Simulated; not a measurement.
Wanted: the native input for a run.

```
Task                                : band structure
Functional                          : PBEsol
Potentials or basis                 : built-in PAW
Cutoff                              : 420 eV (not typed: the program's choice for these potentials)
k mesh                              : 7 × 7 × 7
Occupations                         : fermi-dirac, width 0.05 eV
Spin                                : spin-orbit coupling, no magnetisation
Path                                : [["G", "X", "M", "G", "R", "X"], ["M", "R"]]
Points for each segment of the path : 14
```

The system is HfPbO3.

```
CELL_PARAMETERS angstrom
4.15548 0.00000 0.00000
0.00000 4.15548 0.00000
0.00000 0.00000 4.15548
ATOMIC_POSITIONS crystal
Pb 0.00000 0.00000 0.00000
Hf 0.50000 0.50000 0.50000
O 0.50000 0.50000 0.00000
O 0.50000 0.00000 0.50000
O 0.00000 0.50000 0.50000
```

The cell comes from a database or a generator and needn't be the stable form of this composition.

These files were run (other wordings do the same):

input.yaml

```yaml
crystal:
  lattice:
    - [4.155481, 0.0, 0.0]
    - [0.0, 4.155481, 0.0]
    - [0.0, 0.0, 4.155481]
  atoms:
    - { symbol: Pb, position: [0.0, 0.0, 0.0] }
    - { symbol: Hf, position: [0.5, 0.5, 0.5] }
    - { symbol: O, position: [0.5, 0.5, 0.0] }
    - { symbol: O, position: [0.5, 0.0, 0.5] }
    - { symbol: O, position: [0.0, 0.5, 0.5] }
hamiltonian:
  xc: pbesol
  pseudopotentials: { kind: paw_fr }
magnetization:
  noncollinear: true
  spin_orbit: true
kpoints:
  mp_grid: { grid: [7, 7, 7] }
  band_path:
    path:
      - [[0.0, 0.0, 0.0], [0.0, 0.5, 0.0], [0.5, 0.5, 0.0], [0.0, 0.0, 0.0], [0.5, 0.5, 0.5], [0.0, 0.5, 0.0]]
      - [[0.5, 0.5, 0.0], [0.5, 0.5, 0.5]]
    npoints: 14
scf:
  occupations: { method: fermi_dirac, width: 0.05 }
  n_extra_bands: 12
output:
  forces: true
  stress: true
  eigenvalues: true
  fatbands: false
```

Potentials or basis: built-in PAW.

Command:

```sh
$ dft run input.yaml --threads 2 --pin off --max-ram 5632MiB --backend cpu --events-out ev --progress --plain --runs-dir out
```

Results of the run:

The pressure is -4.6 GPa. The band gap on the k mesh is 2.29 eV, indirect (least direct gap 2.39 eV). The band gap along the path is 2.01 eV, indirect (least direct gap 2.02 eV).

Caveat: the k mesh misses the band edges, so the gap on the mesh is wider than the one along the path; the pressure holds a Pulay correction of +0.6 GPa for the finite cutoff; the PAW data sets come from PBE, with cores solved anew for the run's functional, which leaves a small shift of forces and pressure.

Run time: 37 s on 2 threads of AMD EPYC 7R43 64-Core Processor (Zen 3), with other jobs on the host, peak memory 0.85 GiB.
